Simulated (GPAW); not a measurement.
# Li2S (Fm-3m) in GPAW: further runs

One crystal, Li2S, is run at these levels: BLYP+D3(BJ), BLYP+D4, PBE; tasks: relaxation of cell and atoms, single point.

All numbers are computed with GPAW 26.7.0; they aren't measurements. Logs are shortened: lines on timing, memory, paths and dates and some standing lists are left out, and cuts for length are marked. The log counts tension as positive stress, the text compression.

### 1 The crystal as given

Symmetry: Fm-3m, No. 225, cubic system. Conventional cell: a = 5.689 Å, b = 5.689 Å, c = 5.689 Å, α = 90.00°, β = 90.00°, γ = 90.00°. S (site symmetry m-3m) has 8 Li at 2.46 Å as nearest neighbours. Around Li (site symmetry -43m) lie 4 S at 2.46 Å.

### 2 Relaxation of cell and atoms, BLYP+D3(BJ), target pressure -1 GPa, at which the enthalpy is minimised

File run.py:

```python
from ase.calculators.mixing import SumCalculator
from ase.filters import FrechetCellFilter
from ase.io import read, write
from ase.optimize import BFGS
from ase.units import GPa
from dftd3.ase import DFTD3
from gpaw import GPAW, PW, setup_paths

setup_paths.insert(0, '.')

atoms = read('POSCAR')

calc = GPAW(mode=PW(800),
            xc='BLYP',
            kpts={'size': (8, 8, 8), 'gamma': True},
            occupations={'name': 'fermi-dirac', 'width': 0.05},
            nbands=12,
            convergence={'density': 1e-05, 'forces': 0.0001},
            eigensolver='davidson',
            maxiter=150,
            txt='gpaw.txt')
atoms.calc = SumCalculator([calc, DFTD3(method='blyp', damping='d3bj')])
opt = BFGS(FrechetCellFilter(atoms, scalar_pressure=-1 * GPa), trajectory='relax.traj', logfile='-')
done = opt.run(fmax=0.02, steps=40)
calc.write('gs.gpw')
write('result.traj', atoms)
print('Converged:', done)
print('Cell:', atoms.cell.cellpar().round(4))
print('Volume:', round(atoms.get_volume(), 4))
print(atoms.get_scaled_positions().round(5))
```

File POSCAR:

```
Li2S
1.0
    0.0000000000      2.8445000000      2.8445000000
    2.8445000000      0.0000000000      2.8445000000
    2.8445000000      2.8445000000      0.0000000000
S Li
1 2
Direct
    0.0000000000      0.0000000000      0.0000000000
    0.7500000000      0.7500000000      0.7500000000
    0.2500000000      0.2500000000      0.2500000000
```

Potentials or basis: PAW data sets generated in the run's folder for this functional, pw.

Started as:

```console
> gpaw-setup -f BLYP Li S
> OMP_NUM_THREADS=1 python run.py
```

gpaw.txt:

```text
__  _  _
 | _ |_)|_||  |
 |__||  | ||/\| - 26.7.0

Input parameters:
  mode=PW(ecut=800.0),
  convergence={'density': 1e-05, 'forces': 0.0001},
  eigensolver=Davidson(niter=2),
  kpts=MonkhorstPack(size=(8, 8, 8), gamma=True),
  maxiter=150,
  nbands=12,
  occupations=Occupations(name='fermi-dirac', width=0.05),
  xc=XC(name='BLYP')

Diagonalizing LCAO Hamiltonian
Converting LCAO to pw mode

                    Li

           Li

       S

Atoms  # Å, Bohr magnetons
|   | symbol |        x |        y |        z |    initial magnetic moments |
|---|--------|----------|----------|----------|-----------------------------|
| 0 |      S | 0.000000 | 0.000000 | 0.000000 | ( 0.0000,  0.0000,  0.0000) |
| 1 |     Li | 4.266750 | 4.266750 | 4.266750 | ( 0.0000,  0.0000,  0.0000) |
| 2 |     Li | 1.422250 | 1.422250 | 1.422250 | ( 0.0000,  0.0000,  0.0000) |

Unit cell  # Å
| periodic |        x |        y |        z |  lengths |    angles |
|----------|----------|----------|----------|----------|-----------|
|      yes | 0.000000 | 2.844500 | 2.844500 | 4.022730 | 60.000000 |
|      yes | 2.844500 | 0.000000 | 2.844500 | 4.022730 | 60.000000 |
|      yes | 2.844500 | 2.844500 | 0.000000 | 4.022730 | 60.000000 |

Number of symmetries: 48
Symmetry operations  # r_c * U_cc + t_c -> r_c
|    | kind |            matrix            |
|----|------|------------------------------|
|  0 |  σ   |  1, 0, 0,  1, 0,-1,  1,-1, 0 |
|  1 |  C2  |  1, 0, 0,  1,-1, 0,  1, 0,-1 |
|  2 |  E   |  1, 0, 0,  0, 1, 0,  0, 0, 1 |
|  3 |  σ   |  1, 0, 0,  0, 0, 1,  0, 1, 0 |
|  4 |  C4  |  1, 0,-1,  1, 0, 0,  1,-1, 0 |
|  5 |  S6  |  1, 0,-1,  1,-1, 0,  1, 0, 0 |
|  6 |  σ   |  1, 0,-1,  0, 1,-1,  0, 0,-1 |
|  7 |  C3  |  1, 0,-1,  0, 0,-1,  0, 1,-1 |
|  8 |  S6  |  1,-1, 0,  1, 0, 0,  1, 0,-1 |
|  9 |  C4  |  1,-1, 0,  1, 0,-1,  1, 0, 0 |
| 10 |  C3  |  1,-1, 0,  0,-1, 1,  0,-1, 0 |
| 11 |  σ   |  1,-1, 0,  0,-1, 0,  0,-1, 1 |
| 12 |  σ   |  0, 1, 0,  1, 0, 0,  0, 0, 1 |
| 13 |  C4  |  0, 1, 0,  0, 1,-1, -1, 1, 0 |
| 14 |  C3  |  0, 1, 0,  0, 0, 1,  1, 0, 0 |
| 15 |  S6  |  0, 1, 0, -1, 1, 0,  0, 1,-1 |
| 16 |  C2  |  0, 1,-1,  1, 0,-1,  0, 0,-1 |
| 17 |  σ   |  0, 1,-1,  0, 1, 0, -1, 1, 0 |
| 18 |  S4  |  0, 1,-1,  0, 0,-1,  1, 0,-1 |
| 19 |  C4  |  0, 1,-1, -1, 1, 0,  0, 1, 0 |
| 20 |  C3  |  0, 0, 1,  1, 0, 0,  0, 1, 0 |
| 21 |  σ   |  0, 0, 1,  0, 1, 0,  1, 0, 0 |
[... 148 lines left out ...]
xc functional:
  name: BLYP with 2 nearest neighbor stencil

convergence criteria:
- Maximum integral of absolute [dens]ity change: 1e-05 electrons / valence electron
- Maximum change in the atomic [forces] across last 2 cycles: 0.0001 eV/Ang OR
Maximum error relative to the maximum force is below inf
- Maximum [total energy] change in last 3 cyles: 0.0005 eV / valence electron
- Maximum integral of absolute [eigenst]ate change: 4e-08 eV^2 / valence electron
maximum number of iterations: 150

SCF iterations
|iter     | |      energy | eigst |  dens |force |
|---------|-|-------------|-------|-------|------|
|iter:   1| |  -11.377875 | -0.33 |       |      |
|iter:   2| |  -11.342437 | -1.99 | -0.90 |      |
|iter:   3| |  -11.181549 | -2.10 | -0.93 |      |
|iter:   4| |  -11.182282 | -3.21 | -1.54 |      |
|iter:   5| |  -11.182550c| -3.69 | -2.11 |      |
|iter:   6| |  -11.182609c| -4.58 | -3.16 |      |
|iter:   7| |  -11.182629c| -5.27 | -3.52 |      |
|iter:   8| |  -11.182629c| -6.43 | -4.34 |      |
|iter:   9| |  -11.182629c| -7.51c| -4.91 |      |
|iter:  10| |  -11.182629c| -8.79c| -5.59c|      |
|iter:  11| |  -11.182629c| -9.83c| -5.97c|-16.80c|

Converged in 11 steps
Energy contributions relative to reference atoms: (reference = -11269.525941)

Energy contributions:
  Kinetic:          14.507546
  Coulomb:         -14.022428
  Zero:              0.103602
  External:          0.000000
  Xc:              -11.771350
  Entropy:          -0.000000
  Spinorbit:         0.000000
  ----------------------------
  Free energy:     -11.182629
  Extrapolated:    -11.182629
[... 45 lines left out ...]
           Li

       S

Atoms  # Å, Bohr magnetons
|   | symbol |        x |        y |        z |    initial magnetic moments |
|---|--------|----------|----------|----------|-----------------------------|
| 0 |      S | 0.000000 | 0.000000 | 0.000000 | ( 0.0000,  0.0000,  0.0000) |
| 1 |     Li | 4.258742 | 4.258742 | 4.258742 | ( 0.0000,  0.0000,  0.0000) |
| 2 |     Li | 1.419581 | 1.419581 | 1.419581 | ( 0.0000,  0.0000,  0.0000) |

Unit cell  # Å
| periodic |         x |         y |         z |  lengths |    angles |
|----------|-----------|-----------|-----------|----------|-----------|
|      yes | -0.000000 |  2.839161 |  2.839161 | 4.015181 | 60.000000 |
|      yes |  2.839161 | -0.000000 |  2.839161 | 4.015181 | 60.000000 |
|      yes |  2.839161 |  2.839161 | -0.000000 | 4.015181 | 60.000000 |

Number of symmetries: 48
Symmetry operations  # r_c * U_cc + t_c -> r_c
|    | kind |            matrix            |
|----|------|------------------------------|
|  0 |  σ   |  1, 0, 0,  1, 0,-1,  1,-1, 0 |
|  1 |  C2  |  1, 0, 0,  1,-1, 0,  1, 0,-1 |
|  2 |  E   |  1, 0, 0,  0, 1, 0,  0, 0, 1 |
|  3 |  σ   |  1, 0, 0,  0, 0, 1,  0, 1, 0 |
|  4 |  C4  |  1, 0,-1,  1, 0, 0,  1,-1, 0 |
|  5 |  S6  |  1, 0,-1,  1,-1, 0,  1, 0, 0 |
|  6 |  σ   |  1, 0,-1,  0, 1,-1,  0, 0,-1 |
|  7 |  C3  |  1, 0,-1,  0, 0,-1,  0, 1,-1 |
|  8 |  S6  |  1,-1, 0,  1, 0, 0,  1, 0,-1 |
|  9 |  C4  |  1,-1, 0,  1, 0,-1,  1, 0, 0 |
| 10 |  C3  |  1,-1, 0,  0,-1, 1,  0,-1, 0 |
| 11 |  σ   |  1,-1, 0,  0,-1, 0,  0,-1, 1 |
| 12 |  σ   |  0, 1, 0,  1, 0, 0,  0, 0, 1 |
| 13 |  C4  |  0, 1, 0,  0, 1,-1, -1, 1, 0 |
| 14 |  C3  |  0, 1, 0,  0, 0, 1,  1, 0, 0 |
| 15 |  S6  |  0, 1, 0, -1, 1, 0,  0, 1,-1 |
| 16 |  C2  |  0, 1,-1,  1, 0,-1,  0, 0,-1 |
| 17 |  σ   |  0, 1,-1,  0, 1, 0, -1, 1, 0 |
| 18 |  S4  |  0, 1,-1,  0, 0,-1,  1, 0,-1 |
| 19 |  C4  |  0, 1,-1, -1, 1, 0,  0, 1, 0 |
| 20 |  C3  |  0, 0, 1,  1, 0, 0,  0, 1, 0 |
| 21 |  σ   |  0, 0, 1,  0, 1, 0,  1, 0, 0 |
[... 206 lines left out ...]
Gap: 3.633 eV
Transition (v -> c):
  (s=0, k=0, n=3, [0.00, 0.00, 0.00]) -> (s=0, k=24, n=4, [0.50, 0.50, 0.00])
Direct/indirect transitions are different
Direct gap: 4.565 eV
Transition at: (s=0, k=0, n=3, [0.00, 0.00, 0.00])

Stress tensor  # eV/Ang^3
|         x |         y |         z |
|-----------|-----------|-----------|
| -0.010693 | -0.000000 |  0.000000 |
| -0.000000 | -0.010693 |  0.000000 |
|  0.000000 |  0.000000 | -0.010693 |

Forces  # eV/Ang
|        x |       y |        z |
|----------|---------|----------|
|  0.00000 | 0.00000 |  0.00000 |  # S    0
| -0.00000 | 0.00000 | -0.00000 |  # Li   1
|  0.00000 | 0.00000 |  0.00000 |  # Li   2

Interpolating wave functions to new cell

                    Li

           Li

       S

Atoms  # Å, Bohr magnetons
|   | symbol |        x |        y |        z |    initial magnetic moments |
|---|--------|----------|----------|----------|-----------------------------|
| 0 |      S | 0.000000 | 0.000000 | 0.000000 | ( 0.0000,  0.0000,  0.0000) |
| 1 |     Li | 4.104036 | 4.104036 | 4.104036 | ( 0.0000,  0.0000,  0.0000) |
| 2 |     Li | 1.368012 | 1.368012 | 1.368012 | ( 0.0000,  0.0000,  0.0000) |

Unit cell  # Å
| periodic |        x |         y |        z |  lengths |    angles |
|----------|----------|-----------|----------|----------|-----------|
|      yes | 0.000000 |  2.736024 | 2.736024 | 3.869322 | 60.000000 |
|      yes | 2.736024 | -0.000000 | 2.736024 | 3.869322 | 60.000000 |
|      yes | 2.736024 |  2.736024 | 0.000000 | 3.869322 | 60.000000 |

Number of symmetries: 48
Symmetry operations  # r_c * U_cc + t_c -> r_c
|    | kind |            matrix            |
|----|------|------------------------------|
|  0 |  σ   |  1, 0, 0,  1, 0,-1,  1,-1, 0 |
|  1 |  C2  |  1, 0, 0,  1,-1, 0,  1, 0,-1 |
|  2 |  E   |  1, 0, 0,  0, 1, 0,  0, 0, 1 |
|  3 |  σ   |  1, 0, 0,  0, 0, 1,  0, 1, 0 |
|  4 |  C4  |  1, 0,-1,  1, 0, 0,  1,-1, 0 |
|  5 |  S6  |  1, 0,-1,  1,-1, 0,  1, 0, 0 |
|  6 |  σ   |  1, 0,-1,  0, 1,-1,  0, 0,-1 |
|  7 |  C3  |  1, 0,-1,  0, 0,-1,  0, 1,-1 |
|  8 |  S6  |  1,-1, 0,  1, 0, 0,  1, 0,-1 |
|  9 |  C4  |  1,-1, 0,  1, 0,-1,  1, 0, 0 |
| 10 |  C3  |  1,-1, 0,  0,-1, 1,  0,-1, 0 |
| 11 |  σ   |  1,-1, 0,  0,-1, 0,  0,-1, 1 |
| 12 |  σ   |  0, 1, 0,  1, 0, 0,  0, 0, 1 |
| 13 |  C4  |  0, 1, 0,  0, 1,-1, -1, 1, 0 |
| 14 |  C3  |  0, 1, 0,  0, 0, 1,  1, 0, 0 |
| 15 |  S6  |  0, 1, 0, -1, 1, 0,  0, 1,-1 |
| 16 |  C2  |  0, 1,-1,  1, 0,-1,  0, 0,-1 |
| 17 |  σ   |  0, 1,-1,  0, 1, 0, -1, 1, 0 |
| 18 |  S4  |  0, 1,-1,  0, 0,-1,  1, 0,-1 |
| 19 |  C4  |  0, 1,-1, -1, 1, 0,  0, 1, 0 |
| 20 |  C3  |  0, 0, 1,  1, 0, 0,  0, 1, 0 |
| 21 |  σ   |  0, 0, 1,  0, 1, 0,  1, 0, 0 |
[... 159 lines left out ...]
SCF iterations
|iter     | |      energy | eigst |  dens |force |
|---------|-|-------------|-------|-------|------|
|iter:   1| |  -11.483944 |       |       |      |
|iter:   2| |  -11.397556 | -2.92 | -0.94 |      |
|iter:   3| |  -11.047768 | -1.65 | -0.99 |      |
|iter:   4| |  -11.042051 | -3.25 | -1.84 |      |
|iter:   5| |  -11.041264 | -3.20 | -2.25 |      |
|iter:   6| |  -11.041288c| -4.56 | -3.14 |      |
|iter:   7| |  -11.041300c| -5.40 | -3.52 |      |
|iter:   8| |  -11.041299c| -7.02 | -4.24 |      |
|iter:   9| |  -11.041300c| -7.51c| -4.94 |      |
|iter:  10| |  -11.041300c| -9.21c| -5.27c|      |
|iter:  11| |  -11.041300c|-10.85c| -6.56c|-16.40c|

Converged in 11 steps
Energy contributions relative to reference atoms: (reference = -11269.525941)

Energy contributions:
  Kinetic:          20.272323
  Coulomb:         -18.326982
  Zero:              0.090883
  External:          0.000000
  Xc:              -13.077524
  Entropy:          -0.000000
  Spinorbit:         0.000000
  ----------------------------
  Free energy:     -11.041300
  Extrapolated:    -11.041300

dipole moment: (-17.494700, -17.494700, -17.494700)  # |e|*Ang

Fermi level: 4.850
Eigenvalues  # (at kpt = [0.000, 0.000, 0.000])
| band index |      eig [eV] | occ [0-2] |
|------------|---------------|-----------|
|          0 |        -8.747 |     2.000 |
|          1 |         2.622 |     2.000 |
|          2 |         2.622 |     2.000 |
|          3 |         2.622 |     2.000 |
|          4 |         7.814 |     0.000 |
|          5 |         8.944 |     0.000 |
|          6 |         8.944 |     0.000 |
|          7 |         8.944 |     0.000 |
[... 30 lines left out ...]
           Li

       S

Atoms  # Å, Bohr magnetons
|   | symbol |        x |        y |        z |    initial magnetic moments |
|---|--------|----------|----------|----------|-----------------------------|
| 0 |      S | 0.000000 | 0.000000 | 0.000000 | ( 0.0000,  0.0000,  0.0000) |
| 1 |     Li | 4.122956 | 4.122956 | 4.122956 | ( 0.0000,  0.0000,  0.0000) |
| 2 |     Li | 1.374319 | 1.374319 | 1.374319 | ( 0.0000,  0.0000,  0.0000) |

Unit cell  # Å
| periodic |        x |         y |        z |  lengths |    angles |
|----------|----------|-----------|----------|----------|-----------|
|      yes | 0.000000 |  2.748637 | 2.748637 | 3.887160 | 60.000000 |
|      yes | 2.748637 | -0.000000 | 2.748637 | 3.887160 | 60.000000 |
|      yes | 2.748637 |  2.748637 | 0.000000 | 3.887160 | 60.000000 |

Number of symmetries: 48
Symmetry operations  # r_c * U_cc + t_c -> r_c
|    | kind |            matrix            |
|----|------|------------------------------|
|  0 |  σ   |  1, 0, 0,  1, 0,-1,  1,-1, 0 |
|  1 |  C2  |  1, 0, 0,  1,-1, 0,  1, 0,-1 |
|  2 |  E   |  1, 0, 0,  0, 1, 0,  0, 0, 1 |
|  3 |  σ   |  1, 0, 0,  0, 0, 1,  0, 1, 0 |
|  4 |  C4  |  1, 0,-1,  1, 0, 0,  1,-1, 0 |
|  5 |  S6  |  1, 0,-1,  1,-1, 0,  1, 0, 0 |
|  6 |  σ   |  1, 0,-1,  0, 1,-1,  0, 0,-1 |
|  7 |  C3  |  1, 0,-1,  0, 0,-1,  0, 1,-1 |
|  8 |  S6  |  1,-1, 0,  1, 0, 0,  1, 0,-1 |
|  9 |  C4  |  1,-1, 0,  1, 0,-1,  1, 0, 0 |
| 10 |  C3  |  1,-1, 0,  0,-1, 1,  0,-1, 0 |
| 11 |  σ   |  1,-1, 0,  0,-1, 0,  0,-1, 1 |
| 12 |  σ   |  0, 1, 0,  1, 0, 0,  0, 0, 1 |
| 13 |  C4  |  0, 1, 0,  0, 1,-1, -1, 1, 0 |
| 14 |  C3  |  0, 1, 0,  0, 0, 1,  1, 0, 0 |
| 15 |  S6  |  0, 1, 0, -1, 1, 0,  0, 1,-1 |
| 16 |  C2  |  0, 1,-1,  1, 0,-1,  0, 0,-1 |
| 17 |  σ   |  0, 1,-1,  0, 1, 0, -1, 1, 0 |
| 18 |  S4  |  0, 1,-1,  0, 0,-1,  1, 0,-1 |
| 19 |  C4  |  0, 1,-1, -1, 1, 0,  0, 1, 0 |
| 20 |  C3  |  0, 0, 1,  1, 0, 0,  0, 1, 0 |
| 21 |  σ   |  0, 0, 1,  0, 1, 0,  1, 0, 0 |
[... 213 lines left out ...]
Stress tensor  # eV/Ang^3
|         x |         y |         z |
|-----------|-----------|-----------|
| -0.044167 | -0.000000 |  0.000000 |
| -0.000000 | -0.044167 | -0.000000 |
|  0.000000 | -0.000000 | -0.044167 |

Forces  # eV/Ang
|        x |        y |        z |
|----------|----------|----------|
|  0.00000 |  0.00000 | -0.00000 |  # S    0
| -0.00000 | -0.00000 | -0.00000 |  # Li   1
|  0.00000 |  0.00000 |  0.00000 |  # Li   2

# Writing to gs.gpw (mode='')
```

It took 66 s on 1 thread of Arm Neoverse V1, shared host; peak memory 0.23 GiB.

Results:

* Free energy: -12.9892 eV
* Relaxed volume: 13.84 Å³/atom
* Relaxed cell: a = 3.887 Å, b = 3.887 Å, c = 3.887 Å, α = 60.00°, β = 60.00°, γ = 60.00°
* Space group after relaxing (to 0.05 Å): Fm-3m (No. 225)
* Energy change on relaxing (the enthalpy is what falls): -30.4 meV/atom
* Ionic steps: 4
* Pressure after relaxing: -1.1 GPa
* Band gap on the k mesh: 3.56 eV, indirect (least direct gap 5.11 eV)
* Dispersion energy per atom: -0.640 eV

Step by step:
```tsv
step	energy change (eV)	largest force (eV/Å)	pressure (GPa)	volume (Å³)
1	0.0000	0.0000	-5.12	46.03
2	-0.0081	0.0000	-4.94	45.77
3	-0.0937	0.0000	-0.37	40.96
4	-0.0913	0.0000	-1.07	41.53
```

Final structure:
```cif
data_structure
_symmetry_space_group_name_H-M 'P 1'
_symmetry_Int_Tables_number 1
_cell_length_a 3.8872
_cell_length_b 3.8872
_cell_length_c 3.8872
_cell_angle_alpha 60.000
_cell_angle_beta 60.000
_cell_angle_gamma 60.000
_cell_volume 41.53
loop_
_atom_site_label
_atom_site_type_symbol
_atom_site_fract_x
_atom_site_fract_y
_atom_site_fract_z
_atom_site_occupancy
S1 S 0.00000 0.00000 0.00000 1
Li1 Li 0.75000 0.75000 0.75000 1
Li2 Li 0.25000 0.25000 0.25000 1
```

Caveat: the real-space grid changes only in steps as the cell moves. Expect the measured gap to be larger: semilocal functionals such as BLYP lack the derivative discontinuity.

### 3 Relaxation of cell and atoms, BLYP+D4, target pressure -1 GPa, at which the enthalpy is minimised

Changes to run.py since step 2:

```diff
@@ -5,3 +5,3 @@
 from ase.units import GPa
-from dftd3.ase import DFTD3
+from dftd4.ase import DFTD4
 from gpaw import GPAW, PW, setup_paths
@@ -21,5 +21,5 @@
             txt='gpaw.txt')
-atoms.calc = SumCalculator([calc, DFTD3(method='blyp', damping='d3bj')])
+atoms.calc = SumCalculator([calc, DFTD4(method='blyp')])
 opt = BFGS(FrechetCellFilter(atoms, scalar_pressure=-1 * GPa), trajectory='relax.traj', logfile='-')
-done = opt.run(fmax=0.02, steps=40)
+done = opt.run(fmax=0.05, steps=60)
 calc.write('gs.gpw')
```

POSCAR is that of step 2.

Potentials or basis: PAW data sets generated in the run's folder for this functional, pw.

Started as:

```console
> gpaw-setup -f BLYP Li S
> OMP_NUM_THREADS=1 python run.py
```

gpaw.txt:

```text
__  _  _
 | _ |_)|_||  |
 |__||  | ||/\| - 26.7.0

Input parameters:
  mode=PW(ecut=800.0),
  convergence={'density': 1e-05, 'forces': 0.0001},
  eigensolver=Davidson(niter=2),
  kpts=MonkhorstPack(size=(8, 8, 8), gamma=True),
  maxiter=150,
  nbands=12,
  occupations=Occupations(name='fermi-dirac', width=0.05),
  xc=XC(name='BLYP')

Diagonalizing LCAO Hamiltonian
Converting LCAO to pw mode

                    Li

           Li

       S

Atoms  # Å, Bohr magnetons
|   | symbol |        x |        y |        z |    initial magnetic moments |
|---|--------|----------|----------|----------|-----------------------------|
| 0 |      S | 0.000000 | 0.000000 | 0.000000 | ( 0.0000,  0.0000,  0.0000) |
| 1 |     Li | 4.266750 | 4.266750 | 4.266750 | ( 0.0000,  0.0000,  0.0000) |
| 2 |     Li | 1.422250 | 1.422250 | 1.422250 | ( 0.0000,  0.0000,  0.0000) |

Unit cell  # Å
| periodic |        x |        y |        z |  lengths |    angles |
[... 210 lines left out ...]
  Coulomb:         -14.022428
  Zero:              0.103602
  External:          0.000000
  Xc:              -11.771350
  Entropy:          -0.000000
  Spinorbit:         0.000000
  ----------------------------
  Free energy:     -11.182629
  Extrapolated:    -11.182629

dipole moment: (-18.195274, -18.195274, -18.195274)  # |e|*Ang

Fermi level: 3.573
Eigenvalues  # (at kpt = [0.000, 0.000, 0.000])
| band index |      eig [eV] | occ [0-2] |
|------------|---------------|-----------|
|          0 |        -9.192 |     2.000 |
|          1 |         1.846 |     2.000 |
|          2 |         1.846 |     2.000 |
|          3 |         1.846 |     2.000 |
|          4 |         6.381 |     0.000 |
|          5 |         8.128 |     0.000 |
|          6 |         8.128 |     0.000 |
|          7 |         8.128 |     0.000 |
|          8 |        14.463 |     0.000 |
|          9 |        14.463 |     0.000 |
|         10 |        14.463 |     0.000 |
|         11 |        19.016 |     0.000 |

Gap: 3.637 eV
Transition (v -> c):
  (s=0, k=0, n=3, [0.00, 0.00, 0.00]) -> (s=0, k=24, n=4, [0.50, 0.50, 0.00])
Direct/indirect transitions are different
Direct gap: 4.535 eV
Transition at: (s=0, k=0, n=3, [0.00, 0.00, 0.00])

Stress tensor  # eV/Ang^3
|         x |         y |         z |
|-----------|-----------|-----------|
| -0.009098 |  0.000000 |  0.000000 |
|  0.000000 | -0.009098 | -0.000000 |
|  0.000000 | -0.000000 | -0.009098 |

Forces  # eV/Ang
|        x |        y |        z |
|----------|----------|----------|
| -0.00000 | -0.00000 |  0.00000 |  # S    0
| -0.00000 | -0.00000 | -0.00000 |  # Li   1
| -0.00000 | -0.00000 | -0.00000 |  # Li   2

# Writing to gs.gpw (mode='')
```

Run time: 22 s. Hardware: 1 thread of Arm Neoverse V1, shared host; peak memory 0.17 GiB.

Results:

```yaml
Free_energy: -11.7905 eV
Pressure_after_relaxing: -1.3 GPa
Band_gap_on_the_k_mesh: 3.64 eV, indirect (least direct gap 4.53 eV)
Dispersion_energy_per_atom: -0.203 eV
```

Final structure:
```
S Li
1.0
     0.00000    2.84450    2.84450
     2.84450    0.00000    2.84450
     2.84450    2.84450    0.00000
S Li
1 2
Cartesian
  0.0000 0.0000 0.0000
  4.2668 4.2668 4.2668
  1.4223 1.4223 1.4223
```

Caveat: the relaxation stopped at its first step, so nothing moved; the real-space grid changes only in steps as the cell moves. A k mesh can miss the band edges.

(Continued in part 2 of 2.)
